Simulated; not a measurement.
**Zr7N4O8 — 17O NMR of the central transition**

Cell: a computed structure from the Materials Project (it need not be an observed phase).

```
Zr N O
1.0
     6.27444    0.00000    0.00000
    -1.01074    6.21478    0.00000
    -1.02500   -1.25564    6.15913
Zr N O
7 4 8
Direct
  0.40029 0.70007 0.87038
  0.99545 0.00911 0.01323
  0.13407 0.59982 0.31783
  0.31148 0.12711 0.59230
  0.70473 0.86716 0.38294
  0.85747 0.38188 0.70337
  0.61560 0.29167 0.14352
  0.58029 0.17800 0.43510
  0.67090 0.93085 0.06289
  0.07397 0.92297 0.32467
  0.93802 0.33806 0.07070
  0.81752 0.56858 0.43218
  0.57450 0.43913 0.82417
  0.17215 0.41141 0.57330
  0.90961 0.05802 0.68188
  0.42473 0.58087 0.18225
  0.42658 0.80758 0.58022
  0.32294 0.09662 0.92312
  0.06959 0.69082 0.88604
```

Atom numbers follow the list; atoms alike are taken as one site, whose name carries the number of the first.

Method: Kohn–Sham DFT, PBE, plane waves and PAW, scalar-relativistic, 420 eV cutoff, Γ-centred 4×4×4 k-points, Fermi–Dirac smearing 0.02 eV.

17O has I = 5/2 and Q = -25.58 mb (Pyykkö 2018); at 18.8 T its Larmor frequency is ν₀ = 108.6 MHz. Only the quadrupole interaction is simulated: positions count from each site's isotropic chemical shift, and J coupling is left out, as are shift anisotropy and dipolar coupling, which fast spinning averages.

(1) What does the 17O spectrum (fast magic-angle spinning) show for each site?

## Answers

(1) 

```tsv
site	first shell	C_Q (MHz)	η	P_Q (MHz)	δ_QIS (ppm)	breadth (kHz)
O12	4 Zr at 2.17–2.34 Å	-1.14	0.89	1.28	-0.832	0.202
O13	4 Zr at 2.10–2.44 Å	-1.28	0.56	1.34	-0.920	0.231
O14	4 Zr at 2.13–2.46 Å	-1.09	0.49	1.14	-0.657	0.166
O15	3 Zr at 2.10–2.18 Å; also 1 Zr at 2.66 Å	-0.778	0.51	0.810	-0.334	0.0842
O16	4 Zr at 2.15–2.34 Å	-1.22	0.92	1.39	-0.979	0.236
O17	4 Zr at 2.09–2.33 Å	-1.10	0.44	1.13	-0.655	0.165
O18	4 Zr at 2.14–2.60 Å	-1.06	0.65	1.13	-0.648	0.162
O19	3 Zr at 2.09–2.19 Å; also 1 Zr at 2.88 Å	-1.10	0.68	1.18	-0.713	0.178
```

δ_QIS = −(ν_Q²/30ν₀²)[I(I+1) − 3/4](1 + η²/3) × 10⁶ ppm with ν_Q = 3|C_Q|/[2I(2I−1)]; it falls as 1/B₀² in ppm, and the breadth as 1/B₀ in kHz.

Without spin–orbit coupling (the program notes it for Zr) the gradients can shift by some per cent, and by up to a factor of two, as the program warns.

Cost: the run behind this (19 atoms in its input) needed 97 s (wall time) on one thread of Intel Xeon Platinum 8375C (Ice Lake). Launch command: `dft run input.yaml --threads 1 --pin off --max-ram 2560MiB --backend cpu --events-out ev --progress --plain --runs-dir out`. The host was shared, and the program was a development build.
